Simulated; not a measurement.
Molecular dynamics on a 2×2×1 supercell (16 atoms) of PdSb (P6_3/mmc), relaxed with r2SCAN. Forces come from r2SCAN in a plane-wave code: constant energy and volume (NVE), velocities drawn at 800 K, steps of 1.5 fs. Classical nuclei, no spin polarisation; a few dozen steps show the first response, not equilibrium.

```yaml
crystal:
  lattice:
    - [8.1980070773, 1.0e-10, 0.0]
    - [-4.0990035387, 7.0996823893, 0.0]
    - [0.0, 0.0, 5.6632365182]
  atoms:
    - { symbol: Sb, position: [0.1666666667, 0.3333333333, 0.25] }
    - { symbol: Sb, position: [0.3333333333, 0.1666666667, 0.75] }
    - { symbol: Pd, position: [0.0, 0.0, 0.0] }
    - { symbol: Pd, position: [0.0, 0.0, 0.5] }
    - { symbol: Sb, position: [0.1666666667, 0.8333333333, 0.25] }
    - { symbol: Sb, position: [0.3333333333, 0.6666666667, 0.75] }
    - { symbol: Pd, position: [0.0, 0.5, 0.0] }
    - { symbol: Pd, position: [0.0, 0.5, 0.5] }
    - { symbol: Sb, position: [0.6666666667, 0.3333333333, 0.25] }
    - { symbol: Sb, position: [0.8333333333, 0.1666666667, 0.75] }
    - { symbol: Pd, position: [0.5, 0.0, 0.0] }
    - { symbol: Pd, position: [0.5, 0.0, 0.5] }
    - { symbol: Sb, position: [0.6666666667, 0.8333333333, 0.25] }
    - { symbol: Sb, position: [0.8333333333, 0.6666666667, 0.75] }
    - { symbol: Pd, position: [0.5, 0.5, 0.0] }
    - { symbol: Pd, position: [0.5, 0.5, 0.5] }
kpoints:
  mp_grid: { grid: [3, 3, 2] }
hamiltonian:
  xc: r2scan
scf:
  occupations: { method: fermi_dirac, width: 0.069 }
md:
  ensemble: nve
  temperature: 800
  timestep: 1.5
  n_steps: 30
  initial_velocities: maxwell_boltzmann
  seed: 4629
```

Command: `dft run input.yaml --threads 4 --pin off --max-ram 3686MiB --backend cpu --events-out ev --progress --plain --runs-dir out`. It ended after 7.7 min on 4 threads of Arm Neoverse N1 (shared host), load about 0.9 per core; peak host memory 2.5 GiB.

```tsv
step	t (fs)	T (K)	free energy F from step 0 (meV/atom)	kinetic energy (meV/atom)	largest force (eV/Å)
0	0	800	0.0	96.9	0.00
1	1.5	799	0.1	96.8	0.09
2	3	796	0.5	96.4	0.17
3	4.5	790	1.2	95.8	0.26
4	6	783	2.0	94.9	0.35
5	7.5	774	3.2	93.8	0.43
6	9	763	4.5	92.4	0.52
7	10.5	749	6.1	90.8	0.60
8	12	735	7.9	89.0	0.68
9	13.5	718	9.9	87.0	0.77
```

The temperature goes from 800 K to 718 K in 13.5 fs. The conserved energy stays within 0.01 meV an atom. By the last step the atoms have moved 0.05 Å in the root mean square, the drift of the whole cell taken out, 0.10 Å at most. The job's limit cut the run after 9 of 30 steps.

Positions (Å) and forces (eV/Å) at step 9:
```
Sb  -0.013   2.372   1.463    -0.117   0.055  -0.385
Sb   2.054   1.177   4.267     0.322   0.222  -0.086
Pd   0.042  -0.011  -0.067    -0.381   0.114   0.655
Pd   0.076   0.052   2.829    -0.347  -0.243  -0.310
Sb  -2.082   5.939   1.402     0.348  -0.156   0.100
Sb  -0.034   4.713   4.261     0.184   0.197  -0.008
Pd  -2.142   3.575  -0.003     0.420  -0.165   0.304
Pd  -2.059   3.550   2.882     0.073   0.028  -0.490
Sb   4.149   2.333   1.415    -0.469   0.220   0.092
Sb   6.159   1.173   4.228    -0.067   0.026   0.151
Pd   4.101   0.004   0.014     0.043  -0.165  -0.191
Pd   4.131   0.009   2.824    -0.047  -0.210   0.149
Sb   2.072   5.867   1.414     0.006   0.391  -0.002
Sb   4.115   4.759   4.261    -0.440  -0.181  -0.244
Pd   2.008   3.555  -0.015     0.151  -0.118  -0.069
Pd   2.013   3.540   2.797     0.322  -0.014   0.335
```
